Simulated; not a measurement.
# BaAl4: properties at the relaxed cell

The task, for BaAl4: relax it again with other functionals.

Method: DFT PBE, scalar-relativistic, plane waves, PAW.

**Experimental background.**

The experimental lattice constants, quoted from earlier work, are a = 4.566 Å and c = 11.278 Å [1]. The electronic structure was measured on single crystals grown from aluminium-rich self-flux [1]. Angle-resolved photoemission on a (001) surface cleaved in situ places a saddle-point Van Hove singularity at Γ, about 450 meV below the Fermi level [1]. The energy is that of the peak in an energy-distribution curve integrated over a narrow momentum window around Γ [1]. It is therefore a quasiparticle energy read from a peak maximum, not a fitted band position.

Fourier transforms of Shubnikov–de Haas oscillations give five frequencies, which were assigned to pockets with the help of a calculated Fermi surface [1]. The electron pocket (β) appears at about 2.5 kT, and the hole pocket surrounding Γ gives about 1.6 kT for its outer branch (α₄) and 300 T for its inner branch (α₃) [1]. These three had been seen in an earlier study, whereas two further frequencies, near 100 T (α₁) and 106 T (α₂), had not [1]. The latter pair produces a clear beating pattern and is attributed to small hole pockets on the Γ–X lines [1]. The temperature dependence of their amplitudes, analysed with the Lifshitz–Kosevich formula, yields a similar cyclotron mass for both, 0.2 ± 0.1 mₑ [1]. With that uncertainty, the mass is only a loose test of a calculated band curvature.

Sources

[1] "Crystalline symmetry-protected non-trivial topology in prototype compound BaAl$_4$" (2020, arXiv:2007.12571)

The runs below aren't set against these values.

## Step 1: Starting point

It takes space group I4/mmm (No. 139, tetragonal). The conventional cell has a = 4.569 Å, b = 4.569 Å, c = 11.330 Å, α = 90.00°, β = 90.00°, γ = 90.00°. Ba (site symmetry 4/mmm) is surrounded by 16 Al at 3.50 to 3.64 Å. Around Al (site symmetry -4m2) lie 4 Al at 2.72 Å. Al (site symmetry 4mm) is surrounded by 5 Al at 2.70 to 2.72 Å.

Structure file:

```
CELL_PARAMETERS angstrom
-2.28473 2.28473 5.66490
2.28473 -2.28473 5.66490
2.28473 2.28473 -5.66490
ATOMIC_POSITIONS crystal
Ba 0.00000 0.00000 0.00000
Al 0.25000 0.75000 0.50000
Al 0.75000 0.25000 0.50000
Al 0.38101 0.38101 0.00000
Al 0.61899 0.61899 0.00000
```

It goes back to an entry of the Materials Project, which need not be the stable form.

This cell was relaxed beforehand with the same method: volume 23.66 Å³/atom, gap on the mesh none (metal).

## Step 2: Relaxing with LDA

input.yaml reads:

```yaml
crystal:
  lattice:
    - [-2.2847278896, 2.2847278896, 5.6649020682]
    - [2.2847278896, -2.2847278896, 5.6649020682]
    - [2.2847278896, 2.2847278896, -5.6649020682]
  atoms:
    - { symbol: Ba, position: [0.0, 0.0, 0.0] }
    - { symbol: Al, position: [0.25, 0.75, 0.5] }
    - { symbol: Al, position: [0.75, 0.25, 0.5] }
    - { symbol: Al, position: [0.381010432, 0.381010432, 0.0] }
    - { symbol: Al, position: [0.618989568, 0.618989568, 0.0] }
basis:
  ecutwfc: 420
kpoints:
  mp_grid: { grid: [12, 12, 12] }
hamiltonian:
  xc: lda
scf:
  occupations: { method: gaussian, width: 0.1 }
output:
  forces: true
  stress: true
  eigenvalues: true
  write_density: true
  write_potential: true
  elf: true
  volumetric_format: npy
relax:
  adjacent_minimum: "off"
  f_tol: 0.005
  max_steps: 50
  cell: { stress_tol: 0.05 }
```

On the command line:

```bash
$ dft run input.yaml --threads 2 --pin off --max-ram 5120MiB --backend cpu --events-out ev --progress --plain --runs-dir out
```

Output:

```text
Warning: RAYON_NUM_THREADS=2 ignored (pool sized by the plan → 2); use --threads N
Engine: dft, aarch64-unknown-linux-gnu
Pseudopotentials: kind: paw
Pseudopotential: Ba, paw, valence charge 10, recommended cutoff 420 eV (normal), Ba.paw
Pseudopotential: Al, paw, valence charge 3, recommended cutoff 420 eV (normal), Al.paw
Functional definition: SPW92
  exchange = slater_x
  correlation = pw_c
Crystal: 5 atoms, lattice volume = 118.283 Å³
Basis set: ecut = 420 eV, 2339 PW (Γ)
Bands: 16, of which v1, the nominal top of the filled ones, is band 11 counted from 1 (10 counted from 0)
Symmetry: 16 space group operations
Space group: I4/mmm (ITA 139), of the structure as read, at distance tolerance 4.9e-5 Å
k-points: 163 of 1728
Non-local potential: Ba, projectors of the file, l = 0: 3, l = 1: 2, l = 2: 2, l = 3: 2
Non-local potential: Al, projectors of the file, l = 0: 2, l = 1: 2, l = 2: 1
PAW form: soft (Blöchl's): semilocal exchange-correlation on the pseudo side does not see the compensation charge
PAW frozen core: Ba, regenerated for the run's functional, and the local potential with it (the file was generated under x = pbe(κ = 0.804, μ = 0.2195149727645171), c = pbe(β = 0.06672455060314922))
PAW frozen core: Al, regenerated for the run's functional, and the local potential with it (the file was generated under x = pbe(κ = 0.804, μ = 0.2195149727645171), c = pbe(β = 0.06672455060314922))
PAW one-centre angular grid: Ba, 194 points (default); XC on 64 Gauss nodes
PAW one-centre angular grid: Al, 110 points (default); XC on 64 Gauss nodes
Initial density: superposition of atomic densities (neutral atoms: chi_scale 0, normalization atom), corrected by the library's trained network
Initial wavefunctions: pseudopotential atomic-orbital guess
Functional: x = slater, c = lda
SCF iter   1: F=—  HF=-7832.399775 eV  |F-HF|=—  |Δ(HF+E_count)|=         —  Δρ=3.10e-3  dr2=1.14e-2  ethr=1.77e-3  ⟨swp⟩=7.7  Hψ=18878  notcnv=0
preconditioner: auto → Kerker (q_TF=auto, 2.061 Å⁻¹)  [metal: Δε(μ)=0.017 eV  Ē_g=8.290 eV  σ=0.100 eV  W_gap=0.09  n_scr=14 (ndim 8)  ℏωp=15.3 eV  f_vac=0.000  D(μ)=1.17/eV (n_scr^D=2)]
SCF iter   2: F=—  HF=-7832.397025 eV  |F-HF|=—  |Δ(HF+E_count)|=   2.75e-3  Δρ=1.80e-3  dr2=4.01e-3  ethr=5.20e-5  ⟨swp⟩=2.1  Hψ=4794  notcnv=0  defer=1
SCF iter   3: F=—  HF=-7832.395764 eV  |F-HF|=—  |Δ(HF+E_count)|=   1.26e-3  Δρ=3.05e-4  dr2=1.39e-4  ethr=1.82e-5  ⟨swp⟩=2.1  Hψ=4311  notcnv=0  defer=1
SCF iter   4: F=—  HF=-7832.395718 eV  |F-HF|=—  |Δ(HF+E_count)|=   4.59e-5  Δρ=5.89e-5  dr2=5.12e-6  ethr=6.32e-7  ⟨swp⟩=2.0  Hψ=3659  notcnv=0  defer=1
SCF iter   5: F=—  HF=-7832.395701 eV  |F-HF|=—  |Δ(HF+E_count)|=   1.65e-5  Δρ=1.26e-5  dr2=3.38e-7  ethr=2.33e-8  ⟨swp⟩=1.1  Hψ=2613  notcnv=0  defer=1
SCF iter   6: F=-7832.395701 eV  HF=-7832.395701 eV  |F-HF|=1.13e-8  |Δ(HF+E_count)|=   3.54e-8  Δρ=2.68e-6  dr2=1.92e-8  ethr=4.55e-10  ⟨swp⟩=11.1  Hψ=19671  notcnv=0
SCF 1 converged in 6 iterations: F = -7832.395701 eV  dr2 = 1.92e-8
relax step   1: F+E_penalty+E_count = -7832.39570113 eV  Δ(F+E_penalty+E_count) = +0.000e0 eV  max|allowed force component| = 1.273e-2 eV/Å  Δτ_max = 0.0000 Å  P = -2.987 GPa  Ω = 118.283 Å³  (6 SCF iters, dr2 threshold 1.00e-7 eV, accepted)
Crystal: 5 atoms, lattice volume = 110.492 Å³
Basis set: ecut = 420 eV, 2155 PW (Γ)
Initial density: handed on by an earlier stage of this run
Initial wavefunctions: those handed on with the density
iter 1 solved again at ethr=4.52e-5 eV; its pass at ethr=3.10e-3 eV (dr2=9.94e-3 eV) is discarded
SCF iter   1: F=—  HF=-7832.463845 eV  |F-HF|=—  |Δ(HF+E_count)|=         —  Δρ=1.79e-3  dr2=1.01e-2  ethr=4.52e-5  ⟨swp⟩=1.0  Hψ=19522  notcnv=0
preconditioner: auto → Kerker (q_TF=auto, 2.085 Å⁻¹)  [metal: Δε(μ)=0.029 eV  Ē_g=8.416 eV  σ=0.100 eV  W_gap=0.16  n_scr=14 (ndim 8)  ℏωp=15.8 eV  f_vac=0.000  D(μ)=1.12/eV (n_scr^D=2)]
SCF iter   2: F=—  HF=-7832.461196 eV  |F-HF|=—  |Δ(HF+E_count)|=   2.65e-3  Δρ=1.13e-3  dr2=3.91e-3  ethr=4.52e-5  ⟨swp⟩=1.0  Hψ=2608  notcnv=0
SCF iter   3: F=—  HF=-7832.459829 eV  |F-HF|=—  |Δ(HF+E_count)|=   1.37e-3  Δρ=1.54e-4  dr2=3.76e-5  ethr=1.78e-5  ⟨swp⟩=2.3  Hψ=3403  notcnv=0
SCF iter   4: F=—  HF=-7832.459809 eV  |F-HF|=—  |Δ(HF+E_count)|=   1.97e-5  Δρ=3.16e-5  dr2=1.52e-6  ethr=1.71e-7  ⟨swp⟩=2.3  Hψ=3913  notcnv=0
SCF iter   5: F=-7832.459809 eV  HF=-7832.459809 eV  |F-HF|=1.38e-8  |Δ(HF+E_count)|=   2.06e-7  Δρ=5.05e-6  dr2=4.14e-8  ethr=2.27e-9  ⟨swp⟩=10.2  Hψ=21329  notcnv=0
SCF 2 converged in 5 iterations: F = -7832.459809 eV  dr2 = 4.14e-8
relax step   2: F+E_penalty+E_count = -7832.45980894 eV  Δ(F+E_penalty+E_count) = -6.411e-2 eV  max|allowed force component| = 2.955e-4 eV/Å  Δτ_max = 0.0105 Å  P = +0.607 GPa  Ω = 110.492 Å³  energy of the carried Pulay correction = +1.712e-3 eV  (5 SCF iters, dr2 threshold 5.00e-7 eV, accepted)
Crystal: 5 atoms, lattice volume = 111.763 Å³
Basis set: ecut = 420 eV, 2179 PW (Γ)
iter 1 solved again at ethr=1.36e-6 eV; its pass at ethr=3.10e-3 eV (dr2=3.00e-4 eV) is discarded
SCF iter   1: F=—  HF=-7832.461931 eV  |F-HF|=—  |Δ(HF+E_count)|=         —  Δρ=3.34e-4  dr2=3.50e-4  ethr=1.36e-6  ⟨swp⟩=2.0  Hψ=18997  notcnv=0
preconditioner: auto → Kerker (q_TF=auto, 2.081 Å⁻¹)  [metal: Δε(μ)=0.012 eV  Ē_g=8.394 eV  σ=0.100 eV  W_gap=0.07  n_scr=14 (ndim 8)  ℏωp=15.7 eV  f_vac=0.000  D(μ)=1.11/eV (n_scr^D=2)]
SCF iter   2: F=—  HF=-7832.461846 eV  |F-HF|=—  |Δ(HF+E_count)|=   8.50e-5  Δρ=2.07e-4  dr2=1.30e-4  ethr=1.36e-6  ⟨swp⟩=1.0  Hψ=2608  notcnv=0
SCF iter   3: F=—  HF=-7832.461800 eV  |F-HF|=—  |Δ(HF+E_count)|=   4.58e-5  Δρ=2.93e-5  dr2=1.95e-6  ethr=5.91e-7  ⟨swp⟩=2.4  Hψ=3514  notcnv=0
SCF iter   4: F=-7832.461799 eV  HF=-7832.461799 eV  |F-HF|=2.26e-8  |Δ(HF+E_count)|=   5.56e-7  Δρ=6.00e-6  dr2=6.15e-8  ethr=2.27e-9  ⟨swp⟩=10.1  Hψ=20935  notcnv=0
SCF 3 converged in 4 iterations: F = -7832.461799 eV  dr2 = 6.15e-8
relax step   3: F+E_penalty+E_count = -7832.46179933 eV  Δ(F+E_penalty+E_count) = -1.990e-3 eV  max|allowed force component| = 5.066e-3 eV/Å  Δτ_max = 0.0028 Å  P = -0.055 GPa  Ω = 111.763 Å³  energy of the carried Pulay correction = +1.425e-3 eV  (4 SCF iters, dr2 threshold 5.00e-7 eV, accepted)
Crystal: 5 atoms, lattice volume = 111.656 Å³
iter 1 solved again at ethr=2.63e-8 eV; its pass at ethr=3.10e-3 eV (dr2=5.78e-6 eV) is discarded
SCF iter   1: F=—  HF=-7832.461847 eV  |F-HF|=—  |Δ(HF+E_count)|=         —  Δρ=3.90e-5  dr2=6.28e-6  ethr=2.63e-8  ⟨swp⟩=2.0  Hψ=18568  notcnv=0
preconditioner: auto → Kerker (q_TF=auto, 2.081 Å⁻¹)  [metal: Δε(μ)=0.009 eV  Ē_g=8.395 eV  σ=0.100 eV  W_gap=0.05  n_scr=14 (ndim 8)  ℏωp=15.7 eV  f_vac=0.000  D(μ)=1.11/eV (n_scr^D=2)]
SCF iter   2: F=—  HF=-7832.461846 eV  |F-HF|=—  |Δ(HF+E_count)|=   1.24e-6  Δρ=2.28e-5  dr2=2.12e-6  ethr=2.63e-8  ⟨swp⟩=1.0  Hψ=2608  notcnv=0
SCF iter   3: F=—  HF=-7832.461845 eV  |F-HF|=—  |Δ(HF+E_count)|=   6.34e-7  Δρ=2.97e-6  dr2=2.20e-8  ethr=9.64e-9  ⟨swp⟩=2.1  Hψ=3295  notcnv=0
SCF iter   4: F=-7832.461845 eV  HF=-7832.461845 eV  |F-HF|=2.75e-10  |Δ(HF+E_count)|=   6.08e-9  Δρ=6.46e-7  dr2=6.67e-10  ethr=4.04e-11  ⟨swp⟩=7.0  Hψ=13320  notcnv=0
SCF 4 converged in 4 iterations: F = -7832.461845 eV  dr2 = 6.67e-10
relax step   4: F+E_penalty+E_count = -7832.46184526 eV  Δ(F+E_penalty+E_count) = -4.593e-5 eV  max|allowed force component| = 2.243e-4 eV/Å  Δτ_max = 0.0006 Å  P = -0.002 GPa  Ω = 111.656 Å³  energy of the carried Pulay correction = +1.449e-3 eV  (4 SCF iters, dr2 threshold 8.88e-9 eV, accepted)
Initial wavefunctions: pseudopotential atomic-orbital guess (no wavefunctions were taken with the density)
iter 1 solved again at ethr=6.42e-7 eV; its pass at ethr=3.10e-3 eV (dr2=1.41e-4 eV) is discarded
SCF iter   1: F=—  HF=-7832.460858 eV  |F-HF|=—  |Δ(HF+E_count)|=         —  Δρ=2.79e-5  dr2=8.46e-8  ethr=6.42e-7  ⟨swp⟩=2.7  Hψ=25223  notcnv=0
eigensolver tolerance schedule: the retry pair's looser diagonalisation over-reported the residual by 1667.92 of it (diagonalisation noise at 0.53 of the residual, at the tolerance the schedule requests for it); recorded, not acted on — ethr = c·dr2/N_el stays at c = 1.0e-1
preconditioner: auto → Kerker (q_TF=auto, 2.081 Å⁻¹)  [metal: Δε(μ)=0.009 eV  Ē_g=8.396 eV  σ=0.100 eV  W_gap=0.05  n_scr=14 (ndim 8)  ℏωp=15.7 eV  f_vac=0.000  D(μ)=1.11/eV (n_scr^D=2)]
SCF iter   2: F=—  HF=-7832.460878 eV  |F-HF|=—  |Δ(HF+E_count)|=   1.94e-5  Δρ=1.46e-5  dr2=2.34e-8  ethr=3.84e-10  ⟨swp⟩=2.5  Hψ=4439  notcnv=0
SCF iter   3: F=—  HF=-7832.460878 eV  |F-HF|=—  |Δ(HF+E_count)|=   1.51e-7  Δρ=5.39e-7  dr2=1.23e-10  ethr=1.07e-10  ⟨swp⟩=2.0  Hψ=3719  notcnv=0
SCF iter   4: F=-7832.460878 eV  HF=-7832.460878 eV  |F-HF|=1.82e-12  |Δ(HF+E_count)|=  7.19e-11  Δρ=6.92e-8  dr2=4.04e-12  ethr=1.00e-12  ⟨swp⟩=7.3  Hψ=13636  notcnv=0
SCF 5 converged in 4 iterations: F = -7832.460878 eV  dr2 = 4.04e-12
relax step   5: F+E_penalty+E_count = -7832.46087773 eV  Δ(F+E_penalty+E_count) = +9.675e-4 eV  max|allowed force component| = 3.337e-4 eV/Å  Δτ_max = 0.0000 Å  P = -0.023 GPa  Ω = 111.656 Å³  stress off target by 2.40e-2 GPa  SCF on the basis re-selected at this cell (its energy is not comparable with the rows above)  (4 SCF iters)
basis re-selected at this cell: Δ(F+E_penalty+E_count) = +9.675e-4 eV, ΔP = -0.022 GPa vs the last step (what re-selecting the basis moved, of the pressure what is left beyond the Pulay correction that the steps carried, after the strain that the cell walked since its last selection, with what the two solves' SCF thresholds leave and, on support functions, any second-order correction that the steps lacked; it is no measure of the basis error at this ecutwfc). This SCF's stress stands 2.40e-2 GPa from its target on what of the cell is left free (relax.cell.stress_tol is 5.00e-2 GPa) and its largest allowed force component is 3.34e-4 eV/Å (relax.f_tol is 5.00e-3 eV/Å): within both
SCF converged after 4 iterations
Free energy (F): -7832.460878 eV
Harris-Foulkes:  -7832.460878 eV  (|F-HF|=1.82e-12)
Internal energy: -7832.455320 eV  (E = F + TS)
E sigma→0 (E₀):  -7832.458099 eV
Entropy (-TS):   -0.005558 eV (-1.112 meV/atom)
Fermi energy:    7.627630 eV
--- Per-component energies (eV) ---
  E_band       = -14.972903
  E_kinetic    = 259.421655
  E_local      = -285.970166  (includes V_loc(G=0)·N_el)
  E_nonlocal   = 105.716832
  E_hartree    = 106.616322
  E_xc         = -323.537243
  E_vxc        = -252.124998  (∫ρ·V_xc dr)
  E_paw        = -6831.493097  (= ΣΔE_a)
  E_vpaw       = -55.248847  (= ΣTr[D̂ρ^β])
  E_aug_tail   = -0.000018  (compensation charges beyond the density's cutoff)
  E_ewald      = -863.714987
  E_core_change = 0.505382  (= ΣΔE_core)
  E_smearing   = -0.005558  (= −TS)
  E_closure    = 0.000000  (closes the sum)
  Σ components = -7832.460878   (vs F -7832.460878, Δ=0.00e0)
--- Forces (eV/Å), atoms counted from 1 ---
  atom   1  Ba     0.00000000     0.00000000    -0.00000000
  atom   2  Al    -0.00000000    -0.00000000     0.00000000
  atom   3  Al     0.00000000     0.00000000     0.00000000
  atom   4  Al     0.00000000     0.00000000    -0.00033370
  atom   5  Al     0.00000000     0.00000000     0.00033370
  max |Σ_I F_I| component: 6.94e-18 eV/Å
--- Stress (GPa, compression-positive) ---
       -0.023113      -0.000000       0.000000
       -0.000000      -0.023113       0.000000
        0.000000       0.000000      -0.023953
  P = ⅓ Tr σ = -0.0234 GPa (-0.234 kbar)
--- Band table (eV; the first three rows and the last of 163) ---
  k-point 0: bands = ["-19.9151", "-5.3399", "-5.0985", "-5.0985", "-1.4081", "3.4587", "3.4999", "5.3258", "5.3258", "6.0787", "7.0281", "8.3831", "8.3831", "8.7487", "10.6067", "11.6792"]
  k-point 1: bands = ["-19.9127", "-5.3322", "-5.1367", "-5.1199", "-1.2777", "3.3018", "3.6042", "4.5700", "5.4709", "6.8591", "7.0149", "7.6730", "8.7551", "8.8757", "10.8244", "11.8295"]
  k-point 2: bands = ["-19.9063", "-5.3118", "-5.2260", "-5.1774", "-0.9136", "3.0030", "3.7131", "3.8098", "5.6888", "6.6013", "6.6110", "8.4107", "9.3238", "9.6012", "10.1580", "11.1523"]
  k-point 162: bands = ["-19.9142", "-5.4823", "-5.1051", "-5.1051", "-0.4736", "1.0144", "5.3560", "5.6170", "5.6170", "7.1961", "7.4363", "8.5393", "8.5393", "9.3970", "9.5032", "10.2624"]
--- Relaxed structure (4 steps of the walk, 4 accepted, 1 SCFs on fresh bases) ---
  F+E_penalty+E_count = -7832.46087773 eV   max|allowed force component| = 3.337e-4 eV/Å   (the final SCF, on the basis selected at the relaxed cell)
  cell:  # Å, volume = 111.6556 Å³
    - [-2.2379483945928595, 2.2379483945928595, 5.573402941371324]
    - [2.2379483945928595, -2.2379483945928595, 5.573402941371324]
    - [2.2379483945928595, 2.2379483945928595, -5.573402941371324]
  atoms:
    - { symbol: Ba, position: [-7.081407568747291e-20, -7.081407568747293e-20, -6.923122905211245e-36] }
    - { symbol: Al, position: [0.24999999999999997, 0.75, 0.5] }
    - { symbol: Al, position: [0.75, 0.24999999999999997, 0.5] }
    - { symbol: Al, position: [0.38174197638582535, 0.38174197638582535, 6.676652796402667e-36] }
    - { symbol: Al, position: [0.6182580236141747, 0.6182580236141747, -5.6044956100354194e-36] }
```

Wall time 42 s (2 threads of Arm Neoverse V2, shared host); peak memory 0.6 GiB.

Relaxation path:

| step | energy from step 1 (eV/cell) | largest force component (eV/Å) | pressure (GPa) | volume (Å³) |
| --- | --- | --- | --- | --- |
| 1 | 0.0000 | 0.0127 | -2.99 | 118.28 |
| 2 | -0.0641 | 0.0003 | 0.61 | 110.49 |
| 3 | -0.0661 | 0.0051 | -0.06 | 111.76 |
| 4 | -0.0661 | 0.0002 | 0.00 | 111.66 |
| 5 | -0.0652 | 0.0003 | -0.02 | 111.66 |

Step 1 is the start. Step 5 repeats the geometry before it on a plane-wave basis chosen anew for that cell, so its energy need not be comparable with the rows above.

Lengths and angles in the start's conventional setting:

|  | before | after | change |
| --- | --- | --- | --- |
| a (Å) | 4.569 | 4.476 | -2.0 % |
| b (Å) | 4.569 | 4.476 | -2.0 % |
| c (Å) | 11.330 | 11.147 | -1.6 % |
| volume (Å³/atom) | 23.66 | 22.33 | -5.6 % |
| shortest distance (Å) | 2.696 | 2.636 | -2.2 % |
| space group (0.01 Å) | I4/mmm | I4/mmm | same |

Forces and stress were held to the start's 16 operations: a distortion of lower symmetry was not tested.

The maps below are laid out on this run's own conventional cell (a, b, c = 4.476, 4.476, 11.147 Å).

Density in a lattice plane of the grid's cell (edges 4.48 and 11.15 Å, at 0.000 of the third edge), which holds Ba and Al.

Ten even steps from ' ' (0.04 e/Å³) to '@' (1.34 e/Å³):
```
@@@@==          ==@@
--::              ::
          ..        
                    
      ..      ..    
..........  ........
    ..............  
    ..          ..  
....              ..
....              ..
....              ..
    ..          ..  
    ..............  
..........  ........
      ..      ..    
                    
          ..        
--::              ::
@@@@==          ==@@
..####..      ..####
```
Columns run along the first of these edges and rows up along the second, over one cell in 10 and 20 even steps from the bottom left corner. Atoms in the plane (fractional): Ba at (0.00, 0.00), Al at (0.50, 0.25), Al at (0.50, 0.75), Al at (0.00, 0.38), Al at (0.00, 0.62).

ELF in the same plane.

Ten even steps from ' ' (0.03) to '@' (0.92):
```
**%%%%::  ..  ::%%%%
%%**::..--++--..::**
      ==##%%##==    
....--==::..::==--..
--==++++  ::  ++++==
--++%%%%++..++%%%%++
....%%%%%%%%%%%%%%..
    **##**++**##**  
######==::..::==####
@@@@##--..  ..--##@@
######==::..::==####
    **##**++**##**  
....%%%%%%%%%%%%%%..
--++%%%%++..++%%%%++
--==++++  ::  ++++==
....--==::..::==--..
      ==##%%##==    
%%**::..--++--..::**
**%%%%::  ..  ::%%%%
  --@@==      ==@@--
```
Columns run along the first of these edges and rows up along the second, over one cell in 10 and 20 even steps from the bottom left corner. Atoms in the plane (fractional): Ba at (0.00, 0.00), Al at (0.50, 0.25), Al at (0.50, 0.75), Al at (0.00, 0.38), Al at (0.00, 0.62).

Both are smooth fields of the valence electrons: close to the nuclei they are not physical.

Outside the cores ELF peaks at 0.92 on the Al–Al line, 1.3 Å from Al.

## Step 3: Variant: basis.precision f64, preconditioner kerker, eigensolver.kind davidson, accuracy medium, ecutwfc left out

input.yaml reads:

```yaml
crystal:
  lattice:
    - [-2.2379483946, 2.2379483946, 5.5734029414]
    - [2.2379483946, -2.2379483946, 5.5734029414]
    - [2.2379483946, 2.2379483946, -5.5734029414]
  atoms:
    - { symbol: Ba, position: [0.0, 0.0, 0.0] }
    - { symbol: Al, position: [0.25, 0.75, 0.5] }
    - { symbol: Al, position: [0.75, 0.25, 0.5] }
    - { symbol: Al, position: [0.3817419764, 0.3817419764, 0.0] }
    - { symbol: Al, position: [0.6182580236, 0.6182580236, 0.0] }
basis:
  precision: f64
kpoints:
  mp_grid: { grid: [12, 12, 12] }
hamiltonian:
  xc: lda
scf:
  occupations: { method: gaussian, width: 0.1 }
  mixing: { preconditioner: kerker }
  eigensolver: { kind: davidson }
output:
  forces: true
  eigenvalues: true
  stress: true
accuracy: medium
```

On the command line:

```bash
$ dft run input.yaml --threads 2 --pin off --max-ram 5120MiB --backend cpu --events-out ev --progress --plain --runs-dir out
```

Output, shortened:

```text
Warning: RAYON_NUM_THREADS=2 ignored (pool sized by the plan → 2); use --threads N
[...]
[... 4 set-up lines as earlier in the session ...]
[...]
Crystal: 5 atoms, lattice volume = 111.656 Å³
Basis set: ecut = 420 eV, 2179 PW (Γ), FFT grids on a1+a3, a2+a3, a3
Bands: 16, of which v1, the nominal top of the filled ones, is band 11 counted from 1 (10 counted from 0)
[... 1 set-up line as earlier in the session ...]
Space group: I4/mmm (ITA 139), of the structure as read, at distance tolerance 4.8e-5 Å
k-points: 163 of 1728
[...]
SCF iter   1: F=—  HF=-7832.463196 eV  |F-HF|=—  |Δ(HF+E_count)|=         —  Δρ=3.16e-3  dr2=1.07e-2  ethr=1.77e-3  ⟨swp⟩=16.8  Hψ=19818  notcnv=40
[...]
SCF converged after 6 iterations
Free energy (F): -7832.460877 eV
[...]
E sigma→0 (E₀):  -7832.458098 eV
Entropy (-TS):   -0.005558 eV (-1.112 meV/atom)
Fermi energy:    7.627620 eV
[...]
--- Forces (eV/Å), atoms counted from 1 ---
  atom   1  Ba    -0.00000000    -0.00000000    -0.00000000
  atom   2  Al     0.00000000     0.00000000     0.00000000
  atom   3  Al    -0.00000000     0.00000000     0.00000000
  atom   4  Al     0.00000000     0.00000000    -0.00037242
  atom   5  Al    -0.00000000     0.00000000     0.00037242
[...]
--- Stress (GPa, compression-positive) ---
       -0.023089      -0.000000       0.000000
       -0.000000      -0.023089       0.000000
        0.000000       0.000000      -0.023924
  P = ⅓ Tr σ = -0.0234 GPa (-0.234 kbar)
--- Band table (eV; the first three rows and the last of 163) ---
  k-point 0: bands = ["-19.9151", "-5.3399", "-5.0985", "-5.0985", "-1.4081", "3.4587", "3.4999", "5.3257", "5.3257", "6.0787", "7.0282", "8.3831", "8.3831", "8.7486", "10.6067", "11.6792"]
[...]
```

Run time: 10 s. Hardware: 2 threads of Arm Neoverse V2, shared host; peak memory 0.44 GiB.

| run | ending | energy change | pressure (GPa) | gap (eV) | force (eV/Å) | cycles | time |
| --- | --- | --- | --- | --- | --- | --- | --- |
| step 2 | converged | 0 | 0.0 | 0.00 | 0.00 | - | 42 s |
| variant | converged | 0.0 meV/atom | 0.0 | 0.00 | 0.00 | 6 | 10 s |

Changing the arithmetic precision, mixing, solver and accuracy level leaves the energy as it was (0.0 meV/atom).

(Continued in part 2 of 2.)
